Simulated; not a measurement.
**AlP: trial inputs**

Aim: change settings of a sound input for AlP at random, sound and unsound, see how each run ends, and step back from each failure until it runs.

Computed with an electronic-structure code (DFT PBE, scalar-relativistic, plane waves, PAW for the reference; the trials change it, as their inputs show, unless a step's input says otherwise).

13 further runs of the same task are left out: 2 that didn't finish, 11 set aside as unsound or not needed.

## 1. The structure to begin with

The structure is cubic, space group F-43m (No. 216). The conventional cell has a = 5.473 Å, b = 5.473 Å, c = 5.473 Å, α = 90.00°, β = 90.00°, γ = 90.00°. Al (site symmetry -43m) has 4 P at 2.37 Å as nearest neighbours. P (site symmetry -43m) has 4 Al at 2.37 Å as nearest neighbours.

Coordinates:

```
CELL_PARAMETERS angstrom
0.00000 2.73648 2.73648
2.73648 0.00000 2.73648
2.73648 2.73648 0.00000
ATOMIC_POSITIONS crystal
Al 0.00000 0.00000 0.00000
P 0.75000 0.75000 0.75000
```

Source of the structure: the Materials Project (structure only). It is taken as it stands there.

## 2. The reference input

input.yaml reads:

```yaml
crystal:
  lattice:
    - [0.0, 2.736483713, 2.736483713]
    - [2.736483713, 0.0, 2.736483713]
    - [2.736483713, 2.736483713, 0.0]
  atoms:
    - { symbol: Al, position: [0.0, 0.0, 0.0] }
    - { symbol: P, position: [0.75, 0.75, 0.75] }
basis:
  ecutwfc: 420
kpoints:
  mp_grid: { grid: [4, 4, 4] }
hamiltonian:
  xc: pbe
scf:
  occupations: { method: gaussian, width: 0.1 }
output:
  forces: true
  stress: true
  eigenvalues: true
```

Its results, from an earlier run: -647.1724 eV/atom at zero smearing, pressure 2.03 GPa, largest force 0.000 eV/Å, gap on the mesh 1.57 eV, in 6 SCF cycles and 2.8 s.

These settings were drawn at random to show what each does; none of the numbers is a converged property of the crystal. Energies are extrapolated to zero smearing. Many trials also carry a cap on SCF cycles, which stays when other changes are undone.

## 3. Trial 1

input.yaml, as its differences from that of step 2:

```diff
@@ -20 +20,5 @@
   eigenvalues: true
+relax:
+  adjacent_minimum: "off"
+  f_tol: 0.02
+  max_steps: 10
```

Command:

```
$ dft run input.yaml --threads 1 --pin off --max-ram 1331MiB --backend cpu --events-out ev --progress --plain --runs-dir out
```

The program printed (excerpt; [...] marks lines left out):

```text
Warning: output.stress: scf.convergence.dr2_threshold = 1e-7 eV (the SCF's general default) is looser than the 2e-10 eV advised for a printed stress (1e-10 eV for each atom of the cell: 2). What an SCF threshold leaves in a stress goes as its square root, and in the free energy as the [...]
Warning: RAYON_NUM_THREADS=1 ignored (pool sized by the plan → 1); use --threads N
[...]
Pseudopotentials: kind: paw
Pseudopotential: Al, paw, valence charge 3, recommended cutoff 420 eV (normal), Al.paw
Pseudopotential: P, paw, valence charge 5, recommended cutoff 420 eV (normal), P.paw
Functional definition: PBE
[...]
Crystal: 2 atoms, lattice volume = 40.983 Å³
Basis set: ecut = 420 eV, 821 PW (Γ), exchange–correlation on 54×54×54 points (8 copies of the dense FFT grid, shifted against one another)
Bands: 8, of which v1, the nominal top of the filled ones, is band 4 counted from 1 (3 counted from 0)
Symmetry: 24 space group operations
Space group: F-43m (ITA 216), of the structure as read, at distance tolerance 3.4e-5 Å
k-points: 8 of 64 (time reversal used)
[...]
SCF iter   1: F=—  HF=-1294.344602 eV  |F-HF|=—  |Δ(HF+E_count)|=         —  Δρ=6.94e-4  dr2=2.09e-4  ethr=1.77e-3  ⟨swp⟩=5.5  Hψ=564  notcnv=0
[...]
SCF iter   6: F=-1294.344709 eV  HF=-1294.344709 eV  |F-HF|=3.96e-11  |Δ(HF+E_count)|=   1.15e-9  Δρ=6.82e-7  dr2=1.64e-10  ethr=9.96e-11  ⟨swp⟩=3.8  Hψ=409  notcnv=0
[...]
relax step   1: F+E_penalty+E_count = -1294.34470921 eV  Δ(F+E_penalty+E_count) = +0.000e0 eV  max|allowed force component| = 2.498e-16 eV/Å  Δτ_max = 0.0000 Å  (6 SCF iters, accepted)
SCF converged after 6 iterations
Free energy (F): -1294.344709 eV
[...]
E sigma→0 (E₀):  -1294.344709 eV
Fermi energy:    5.800647 eV
[...]
--- Forces (eV/Å), atoms counted from 1 ---
  atom   1  Al    -0.00000000     0.00000000     0.00000000
  atom   2  P      0.00000000    -0.00000000     0.00000000
[...]
--- Stress (GPa, compression-positive) ---
        2.029094      -0.000000      -0.000000
       -0.000000       2.029094       0.000000
       -0.000000       0.000000       2.029094
  P = ⅓ Tr σ = 2.0291 GPa (20.291 kbar)
--- Band table (eV; the first three rows and the last of 8) ---
  k-point 0: bands = ["-6.4492", "5.0149", "5.0149", "5.0149", "8.2557", "9.5435", "9.5435", "9.5435"]
[...]
--- Relaxed structure (1 steps of the walk, 1 accepted, 0 SCFs on fresh bases) ---
  F+E_penalty+E_count = -1294.34470921 eV   max|allowed force component| = 2.498e-16 eV/Å
  atoms:
    - { symbol: Al, position: [0.0, 0.0, 0.0] }
    - { symbol: P, position: [0.7499999999999999, 0.7499999999999999, 0.7499999999999999] }
```

It took 3 s on 1 thread of an x86-64 CPU, shared host; peak memory 0.29 GiB.

The relaxation ends after 1 steps and 6 SCF iterations, 0.00 meV per atom under its start, at 20.49 Å³/atom: the reference's energy to 0.01 meV per atom, pressure 2.03 GPa, gap between the k-points 1.57 eV.

## 4. Trial 2

input.yaml reads:

```yaml
crystal:
  lattice:
    - [0.0, 2.736483713, 2.736483713]
    - [2.736483713, 0.0, 2.736483713]
    - [2.736483713, 2.736483713, 0.0]
  atoms:
    - { symbol: Al, position: [0.793, 0.028, 0.548] }
    - { symbol: P, position: [1.543, 0.778, 1.298], spin: 4.0 }
basis:
  ecutwfc: 240
kpoints:
  mp_grid: { grid: [4, 4, 4] }
hamiltonian:
  xc: pbe
scf:
  occupations: { method: gaussian, width: 0.1 }
  lower_state_search: "off"
output:
  forces: true
  stress: true
  eigenvalues: true
  populations: true
magnetization:
  spin_polarized: true
```

Command:

```
$ dft run input.yaml --threads 1 --pin off --max-ram 1331MiB --backend cpu --events-out ev --progress --plain --runs-dir out
```

The program printed (excerpt; [...] marks lines left out):

```text
Warning: basis.ecutwfc = 240 eV is below the records' recommended 420 eV, and the density's cutoff is lower with it unless basis.ecutrho_ratio is high enough to keep the records' density cutoff: compare with a run at a higher cutoff
Warning: RAYON_NUM_THREADS=1 ignored (pool sized by the plan → 1); use --threads N
[...]
Pseudopotentials: kind: paw
Pseudopotential: Al, paw, valence charge 3, recommended cutoff 420 eV (normal), Al.paw
Pseudopotential: P, paw, valence charge 5, recommended cutoff 420 eV (normal), P.paw
Functional definition: PBE
[...]
Crystal: 2 atoms, lattice volume = 40.983 Å³
Basis set: ecut = 240 eV, 331 PW (Γ), exchange–correlation on 40×40×40 points (8 copies of the dense FFT grid, shifted against one another)
Bands: 10, of which v1, the nominal top of the filled ones, is band 4 counted from 1 (3 counted from 0)
Symmetry: 24 space group operations
Space group: F-43m (ITA 216), of the structure as read, at distance tolerance 3.4e-5 Å
Magnetic group: BNS 216.74 (UNI 1576), of the structure as read, at distance tolerance 3.4e-5 Å
k-points: 8 of 64 (time reversal used)
[...]
Starting moments: Σ|m| = 4 μB on 1 of 2 sites
[...]
WARN: the starting moments were not kept: the SCF closed with an absolute magnetisation of 2.7e-7 μB, where they sum to 4 μB in size (1 site). That is at most 0.1 of that sum. Measured as dr2_m measures the in/out step, that magnetisation stands 6.7e-15 eV from none, at or under the [...]
SCF converged after 15 iterations
Magnetization: 0.0000 μB (4.0000 up, 4.0000 down)
Absolute magnetization: 0.0000 μB (∫|ρ↑−ρ↓|, with the PAW one-centre terms)
Spin contamination: 0.0000 ħ² per cell (⟨S²⟩ above its minimum at these occupations)
Per-site moments (μB) at R_I (Å): [(2.808674846014043e-8, 0.9775690701564004), (-6.464431951019922e-8, 0.9775690701564004)]
Free energy (F): -1294.025999 eV
[...]
E sigma→0 (E₀):  -1294.025999 eV
Fermi energy:    5.829783 eV
[...]
--- Forces (eV/Å), atoms counted from 1 ---
  atom   1  Al    -0.00000000     0.00000000    -0.00000000
  atom   2  P      0.00000000    -0.00000000     0.00000000
[...]
--- Stress (GPa, compression-positive) ---
        2.164449       0.000000      -0.000000
        0.000000       2.164449       0.000000
       -0.000000       0.000000       2.164449
  P = ⅓ Tr σ = 2.1644 GPa (21.644 kbar)
--- Band table (eV; the first three rows and the last of 16) ---
  k-point 0 ↑: bands = ["-6.3883", "5.0304", "5.0304", "5.0304", "8.3756", "9.6418", "9.6418", "9.6418", "13.8182", "13.8182"]
[...]
--- Löwdin populations: 2 sites ---
  site symbol       q [e]    m [muB]
     0     Al      2.5768     0.0000
     1      P      5.3643    -0.0000
  spilling = 0.007368 (of n_electrons = 8.000000)
```

It took 3.3 s on 1 thread of an x86-64 CPU, shared host; peak memory 0.27 GiB.

The run converges in 15 SCF iterations on 8 irreducible k-points: energy 159 meV per atom above the reference, pressure 2.16 GPa, gap between the k-points 1.60 eV, cell moment 0.00 μB. It warns that the cutoff lies under the recommended one; that the starting moments were lost.

## 5. Trial 3

input.yaml, as its differences from that of step 2:

```diff
@@ -9,3 +9,3 @@
 basis:
-  ecutwfc: 420
+  ecutwfc: 170
 kpoints:
```

Command:

```
$ dft run input.yaml --threads 1 --pin off --max-ram 1331MiB --backend cpu --events-out ev --progress --plain --runs-dir out
```

The program printed (excerpt; [...] marks lines left out):

```text
Warning: basis.ecutwfc = 170 eV is below the records' recommended 420 eV, and the density's cutoff is lower with it unless basis.ecutrho_ratio is high enough to keep the records' density cutoff: compare with a run at a higher cutoff
Warning: RAYON_NUM_THREADS=1 ignored (pool sized by the plan → 1); use --threads N
[...]
Pseudopotentials: kind: paw
Pseudopotential: Al, paw, valence charge 3, recommended cutoff 420 eV (normal), Al.paw
Pseudopotential: P, paw, valence charge 5, recommended cutoff 420 eV (normal), P.paw
Functional definition: PBE
[...]
Crystal: 2 atoms, lattice volume = 40.983 Å³
Basis set: ecut = 170 eV, 181 PW (Γ), exchange–correlation on 36×36×36 points (8 copies of the dense FFT grid, shifted against one another)
Bands: 8, of which v1, the nominal top of the filled ones, is band 4 counted from 1 (3 counted from 0)
Symmetry: 24 space group operations
Space group: F-43m (ITA 216), of the structure as read, at distance tolerance 3.4e-5 Å
k-points: 8 of 64 (time reversal used)
[...]
SCF iter   1: F=—  HF=-1292.911631 eV  |F-HF|=—  |Δ(HF+E_count)|=         —  Δρ=9.68e-3  dr2=1.28e-2  ethr=1.77e-3  ⟨swp⟩=5.8  Hψ=518  notcnv=0
[...]
SCF iter   6: F=-1292.923890 eV  HF=-1292.923890 eV  |F-HF|=3.30e-11  |Δ(HF+E_count)|=   3.11e-8  Δρ=1.10e-6  dr2=4.28e-10  ethr=3.33e-10  ⟨swp⟩=3.0  Hψ=312  notcnv=0
[...]
SCF converged after 6 iterations
Free energy (F): -1292.923890 eV
[...]
E sigma→0 (E₀):  -1292.923890 eV
Fermi energy:    5.910819 eV
[...]
--- Forces (eV/Å), atoms counted from 1 ---
  atom   1  Al    -0.00000000     0.00000000    -0.00000000
  atom   2  P      0.00000000    -0.00000000    -0.00000000
[...]
--- Stress (GPa, compression-positive) ---
        5.852241      -0.000000      -0.000000
        0.000000       5.852241       0.000000
       -0.000000       0.000000       5.852241
  P = ⅓ Tr σ = 5.8522 GPa (58.522 kbar)
--- Band table (eV; the first three rows and the last of 8) ---
  k-point 0: bands = ["-6.0603", "5.0609", "5.0609", "5.0609", "8.8981", "10.0049", "10.0049", "10.0049"]
[...]
```

Run time: 2.5 s. Hardware: 1 thread of an x86-64 CPU, shared host; peak memory 0.26 GiB.

The run converges in 6 SCF iterations on 8 irreducible k-points: energy 710 meV per atom above the reference, pressure 5.85 GPa, gap between the k-points 1.70 eV. It warns that the cutoff lies under the recommended one.

[end of part 1 of 2]
